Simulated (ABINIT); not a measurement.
ZrO2:

```
Zr O
1.0
     0.00000    2.54507    2.54507
     2.54507    0.00000    2.54507
     2.54507    2.54507    0.00000
Zr O
1 2
Direct
  0.00000 0.00000 0.00000
  0.75000 0.75000 0.75000
  0.25000 0.25000 0.25000
```

Measurements of this composition are mostly on another form, of space group No. 14.

Base run:

| Item | Value |
| --- | --- |
| Program | ABINIT 10.8.3 (patched build) |
| Functional | r2SCAN |
| Potentials or basis | SG15 NC PBE v1.2 |
| Cutoff | 1361 eV |
| k mesh | 9 × 9 × 9 |
| Occupations | fermi-dirac, width 0.05 eV |
| Spin | no spin polarisation |

Its results: band gap on the k mesh 3.99 eV, indirect (least direct gap 4.46 eV); pressure -0.6 GPa.

The run is repeated on the same cell with these changes: potentials or basis from SG15 NC PBE v1.2 to JTH PAW PBE v2.0; cutoff from 1361 eV to 762 eV. What comes out?

Band gap on the k mesh 3.93 eV, indirect (least direct gap 4.43 eV); pressure -1.2 GPa.

Caveats: an odd mesh through Γ misses points on the zone boundary, where band edges often lie; the potentials were made for another functional, which shifts forces and pressure (some runs); the PAW data sets were made with another functional, which shifts forces and pressure a little (some runs).

Run times: of two timed runs behind this (r2SCAN single point; inputs of 3 atoms), the shorter needed 19 s of wall time and the longer 35 s, on 4 MPI ranks of AMD EPYC 9R45 (Zen 5). Launch command: `mpirun --bind-to none -np 4 abinit run.abi > log 2>&1`. The hosts were shared, so the times are rough.
